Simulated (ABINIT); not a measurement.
# SiRu (Pm-3m) in ABINIT: further runs, part 2 of 2

ABINIT 10.8.3 (patched build). The steps go on from the part before.

## Step 5: Single point, WC

File run.abi:

```
# Pseudopotentials
pp_dirpath "./"
pseudos "Ru.GGA_PBE-JTH.xml, Si.GGA_PBE-JTH.xml"

# Structure
acell 3*1.0 Angstrom
rprim
     2.9161240700     0.0000000000     0.0000000000
     0.0000000000     2.9161240700     0.0000000000
     0.0000000000     0.0000000000     2.9161240700
ntypat 2
znucl 44 14
natom 2
typat 1 2
xred
     0.0000000000     0.0000000000     0.0000000000
     0.5000000000     0.5000000000     0.5000000000

# Plane-wave basis
ecut 18.0
pawecutdg 36.0
pawxcdev 0

# k points
kptopt 1
ngkpt 9 9 9
nshiftk 1
shiftk 0.0 0.0 0.0

# Exchange and correlation
ixc 23

# Bands and occupations
nband 14
occopt 3
tsmear 0.05 eV

# SCF cycle
nstep 100
tolvrs 1.0e-9

# Output
iomode 3
prtwf 0
prtden 0
prteig 0
prtebands 0
enunit 1
```

Potentials or basis: JTH PAW PBE v2.0.

Run with:

```console
$ abinit run.abi > log 2>&1
```

run.abo:

```text
.Version 10.8.3 of ABINIT
 Symmetries : space group Pm -3 m (#221); Bravais cP (primitive cubic)
================================================================================
 Values of the parameters that define the memory need of the present run
     intxc =       0    ionmov =       0      iscf =      17    lmnmax =      18
     lnmax =       6     mgfft =      24  mpssoang =       3    mqgrid =    3001
     natom =       2  nloc_mem =       2    nspden =       1   nspinor =       1
    nsppol =       1      nsym =      48    n1xccc =       1    ntypat =       2
    occopt =       3   xclevel =       2
       mpw =         627          nfft =       13824          nkpt =          35
 PAW method is used; the additional fine FFT grid is defined by:
   mgfftf=        30    nfftf =     27000
================================================================================
================================================================================

--------------------------------------------------------------------------------
------------- Echo of variables that govern the present computation ------------
--------------------------------------------------------------------------------
 -outvars: echo values of preprocessed input variables --------
            acell      1.8897261259E+00  1.8897261259E+00  1.8897261259E+00 Bohr
              amu      1.01070000E+02  2.80855000E+01
             ecut      1.80000000E+01 Hartree
           enunit           1
              ixc          23
         kptrlatt        9    0    0      0    9    0      0    0    9
          kptrlen      4.95960826E+01
            natom           2
            nband          14
            ngfft          24      24      24
          ngfftdg          30      30      30
             nkpt          35
            nstep         100
             nsym          48
           ntypat           2
           occopt           3
        pawecutdg      3.60000000E+01 Hartree
         pawxcdev           0
           prtden           0
        prtebands           0
           prteig           0
            prtwf           0
            rprim      2.9161240700E+00  0.0000000000E+00  0.0000000000E+00
                       0.0000000000E+00  2.9161240700E+00  0.0000000000E+00
                       0.0000000000E+00  0.0000000000E+00  2.9161240700E+00
          spgroup         221
           tolvrs      1.00000000E-09
           tsmear      1.83746611E-03 Hartree
            typat      1  2
           useylm           1
           xangst      0.0000000000E+00  0.0000000000E+00  0.0000000000E+00
                       1.4580620350E+00  1.4580620350E+00  1.4580620350E+00
            xcart      0.0000000000E+00  0.0000000000E+00  0.0000000000E+00
                       2.7553379207E+00  2.7553379207E+00  2.7553379207E+00
             xred      0.0000000000E+00  0.0000000000E+00  0.0000000000E+00
                       5.0000000000E-01  5.0000000000E-01  5.0000000000E-01
            znucl       44.00000   14.00000

================================================================================

 chkinp: Checking input parameters for consistency.

================================================================================
== DATASET  1 ==================================================================

--- !DatasetInfo
iteration_state: {dtset: 1, }
dimensions: {natom: 2, nkpt: 35, mband: 14, nsppol: 1, nspinor: 1, nspden: 1, mpw: 627, }
cutoff_energies: {ecut:  18.0, pawecutdg:  36.0, }
electrons: {nelect:   2.00000000E+01, charge:   0.00000000E+00, occopt:   3.00000000E+00, tsmear:   1.83746611E-03, }
meta: {optdriver: 0, ionmov: 0, optcell: 0, iscf: 17, paral_kgb: 0, }
...

 Exchange-correlation functional for the present dataset will be:
  GGA: Wu Cohen functional - ixc=23
  Z. Wu and R. E. Cohen, PRB 73, 235116 (2006)

 Real(R)+Recip(G) space primitive vectors, cartesian coordinates (Bohr,Bohr^-1):
 R(1)=  5.5106758  0.0000000  0.0000000  G(1)=  0.1814659  0.0000000  0.0000000
[... 126 lines left out ...]
pressure_GPa:   5.3359E-01
xred      :
- [  0.0000E+00,   0.0000E+00,   0.0000E+00, Ru]
- [  5.0000E-01,   5.0000E-01,   5.0000E-01, Si]
cartesian_forces: # hartree/bohr
- [ -0.00000000E+00,  -0.00000000E+00,  -0.00000000E+00, ]
- [ -0.00000000E+00,  -0.00000000E+00,  -0.00000000E+00, ]
force_length_stats: {min:   0.00000000E+00, max:   0.00000000E+00, mean:   0.00000000E+00, }
...

 Integrated electronic density in atomic spheres:
 ------------------------------------------------
 Atom  Sphere_radius  Integrated_density
    1        2.21047         13.82085748
    2        1.90945          1.55077976

================================================================================

 ----iterations are completed or convergence reached----

 Mean square residual over all n,k,spin=   41.305E-10; max=  20.231E-07
 reduced coordinates (array xred) for    2 atoms
       0.000000000000      0.000000000000      0.000000000000
       0.500000000000      0.500000000000      0.500000000000
 rms dE/dt=  0.0000E+00; max dE/dt=  0.0000E+00; dE/dt below (all hartree)
    1       0.000000000000      0.000000000000      0.000000000000
    2       0.000000000000      0.000000000000      0.000000000000

 cartesian coordinates (angstrom) at end:
    1      0.00000000000000     0.00000000000000     0.00000000000000
    2      1.45806203500000     1.45806203500000     1.45806203500000

 cartesian forces (hartree/bohr) at end:
    1     -0.00000000000000    -0.00000000000000    -0.00000000000000
    2     -0.00000000000000    -0.00000000000000    -0.00000000000000
 frms,max,avg= 0.0000000E+00 0.0000000E+00   0.000E+00  0.000E+00  0.000E+00 h/b

 cartesian forces (eV/Angstrom) at end:
    1     -0.00000000000000    -0.00000000000000    -0.00000000000000
    2     -0.00000000000000    -0.00000000000000    -0.00000000000000
 frms,max,avg= 0.0000000E+00 0.0000000E+00   0.000E+00  0.000E+00  0.000E+00 e/A
 length scales=  1.889726125908  1.889726125908  1.889726125908 bohr
              =  1.000000000000  1.000000000000  1.000000000000 angstroms
 Fermi (or HOMO) energy (eV) =  13.84583   Average Vxc (eV)= -12.89962
 Eigenvalues (   eV  ) for nkpt=  35  k points:
 kpt#   1, nband= 14, wtk=  0.00137, kpt=  0.0000  0.0000  0.0000 (reduced coord)
 -59.13314  -29.07620  -29.07620  -29.07620    0.55436    8.60901    8.60901   12.86928
  12.86928   12.86928   16.41383   16.41383   16.41383   23.33349
 prteigrs : prtvol=0 or 1, do not print more k-points.

--- !EnergyTerms
iteration_state     : {dtset: 1, }
comment             : Components of total free energy in Hartree
kinetic             :  1.33960572455522E+01
hartree             :  2.02811818613480E+01
xc                  : -6.41555348900981E+00
Ewald energy        : -7.93362505559258E+01
psp_core            :  4.40899628975149E+00
local_psp           : -6.03568154347705E+01
PAW spherical_terms :  8.24702340707956E+00
internal            : -9.97753606759748E+01
'-kT*entropy'       : -1.17420531896406E-04
total_energy        : -9.97754780965067E+01
total_energy_eV     : -2.71502907236146E+03
...

--- !EnergyTermsDC
iteration_state     : {dtset: 1, }
comment             : '"Double-counting" decomposition of free energy'
band_energy         : -6.74749161238782E+00
Ewald energy        : -7.93362505559258E+01
psp_core            :  4.40899628975149E+00
xc_dc               : -1.97064529603315E+01
PAW spherical_terms :  1.60584408869348E+00
internal            : -9.97753547502001E+01
'-kT*entropy'       : -1.17420531896406E-04
total_energy_dc     : -9.97754721707320E+01
total_energy_dc_eV  : -2.71502891111292E+03
...

--- !EnergyTermsWithPAWCore
iteration_state     : {dtset: 1, }
comment             : 'Components of total free energy, including PAW core contributions'
Total energy        : -4.82033077878103E+03
Total energy DC     : -4.82033077285526E+03
Total energy (eV)   : -1.31167882654801E+05
Total energy DC (eV): -1.31167882493553E+05
...

 Cartesian components of stress tensor (hartree/bohr^3)
  sigma(1 1)= -1.81363527E-05  sigma(3 2)=  0.00000000E+00
  sigma(2 2)= -1.81363527E-05  sigma(3 1)=  0.00000000E+00
  sigma(3 3)= -1.81363527E-05  sigma(2 1)=  0.00000000E+00

-Cartesian components of stress tensor (GPa)         [Pressure=  5.3359E-01 GPa]
- sigma(1 1)= -5.33589918E-01  sigma(3 2)=  0.00000000E+00
- sigma(2 2)= -5.33589918E-01  sigma(3 1)=  0.00000000E+00
- sigma(3 3)= -5.33589918E-01  sigma(2 1)=  0.00000000E+00

== END DATASET(S) ==============================================================
================================================================================

 -outvars: echo values of variables after computation  --------
            acell      1.8897261259E+00  1.8897261259E+00  1.8897261259E+00 Bohr
           etotal     -9.9775472171E+01
            fcart     -0.0000000000E+00 -0.0000000000E+00 -0.0000000000E+00
                      -0.0000000000E+00 -0.0000000000E+00 -0.0000000000E+00
            rprim      2.9161240700E+00  0.0000000000E+00  0.0000000000E+00
                       0.0000000000E+00  2.9161240700E+00  0.0000000000E+00
                       0.0000000000E+00  0.0000000000E+00  2.9161240700E+00
           strten     -1.8136352680E-05 -1.8136352680E-05 -1.8136352680E-05
                       0.0000000000E+00  0.0000000000E+00  0.0000000000E+00
           xangst      0.0000000000E+00  0.0000000000E+00  0.0000000000E+00
                       1.4580620350E+00  1.4580620350E+00  1.4580620350E+00
             xred      0.0000000000E+00  0.0000000000E+00  0.0000000000E+00
                       5.0000000000E-01  5.0000000000E-01  5.0000000000E-01
 Calculation completed.
```

Results:

| Quantity | Value |
| --- | --- |
| Free energy | -2715.0289 eV |
| Pressure | 0.5 GPa |
| Band gap on the k mesh | none (metal or under the smearing width) |
| Valence electrons inside the program's atomic spheres | Ru 13.82; Si 1.55 |

Caveat: the PAW data sets were made with another functional, which shifts forces and pressure a little.

## Step 6: Summary

```tsv
level	gap on the mesh (eV)	pressure (GPa)
SCAN	none	-6.0
revPBE	none	8.1
PW91	none	6.8
WC	none	0.5
```

Alike in all rows: task single point; potentials or basis JTH PAW PBE v2.0; no spin polarisation; cell as given; k mesh 9 × 9 × 9; cutoff (eV) 490; smearing fermi-dirac 0.05 eV.

Every run on the cell as given and a fine mesh finds a metal. The pressure there spans -6.0 GPa (SCAN) to 8.1 GPa (revPBE); a positive pressure means that this level wants a larger cell, a negative one a smaller.

Caveats: the PAW data sets were made with another functional, which shifts forces and pressure a little; totals of a meta-GGA on PAW files have another zero than those of a GGA (some runs).

Total energies depend on the potentials used, so only differences within one code and one set of settings carry meaning.
